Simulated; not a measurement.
The system is Sr3SnO.

```
Sn Sr O
1.0
     5.12000    0.00000    0.00000
     0.00000    5.12000    0.00000
     0.00000    0.00000    5.12000
Sn Sr O
1 3 1
Direct
  0.00000 0.00000 0.00000
  0.50000 0.50000 0.00000
  0.50000 0.00000 0.50000
  0.00000 0.50000 0.50000
  0.50000 0.50000 0.50000
```

```yaml
Program: an electronic-structure code
Task: relaxation of cell and atoms
Functional: RPBE
Potentials_or_basis: built-in PAW
Cutoff: "420 eV (not typed: the program's choice for these potentials)"
k_mesh: 5 × 5 × 5
Occupations: fermi-dirac, width 0.05 eV
Spin: no spin polarisation
```

At the start: volume 26.84 Å³/atom.

Task: Where does the relaxation end?

Result: It ends after 7 steps and the volume is 28.82 Å³/atom (+7.4 %); space group Pm-3m (No. 221, to 0.05 Å).

Step by step:
| step | energy change (eV) | largest force (eV/Å) | volume (Å³) |
| --- | --- | --- | --- |
| 1 | 0.0000 | 0.0000 | 134.22 |
| 2 | -0.0620 | 0.0000 | 149.01 |
| 3 | -0.0868 | 0.0000 | 144.34 |
| 4 | -0.0873 | 0.0000 | 143.79 |
| 5 | -0.0945 | 0.0000 | 143.79 |
| 6 | -0.0944 | 0.0000 | 144.09 |
| 7 | -0.0946 | 0.0000 | 144.09 |

Final structure:
```yaml
crystal:
  lattice:
    - [5.24261, 0.00000, 0.00000]
    - [0.00000, 5.24261, 0.00000]
    - [0.00000, 0.00000, 5.24261]
  atoms:
    - { symbol: Sn, position: [0.00000, 0.00000, 0.00000] }
    - { symbol: Sr, position: [0.50000, 0.50000, 0.00000] }
    - { symbol: Sr, position: [0.50000, 0.00000, 0.50000] }
    - { symbol: Sr, position: [0.00000, 0.50000, 0.50000] }
    - { symbol: O, position: [0.50000, 0.50000, 0.50000] }
```

Caveat: the plane-wave basis is chosen anew once the cell has moved, so the energies of steps on either side of that aren't comparable; the PAW data sets come from PBE, with cores solved anew for the run's functional, which leaves a small shift of forces and pressure.

Time and hardware: the RPBE cell relaxation behind this (5 atoms in its input) needed 24 s on 2 threads of Intel Xeon at 2.5 GHz (Skylake/Cascade Lake), with a peak memory of 0.44 GiB. Launch command: `dft run input.yaml --threads 2 --pin off --max-ram 5632MiB --backend cpu --events-out ev --progress --plain --runs-dir out`. The host was shared with other jobs. The program was a development build.
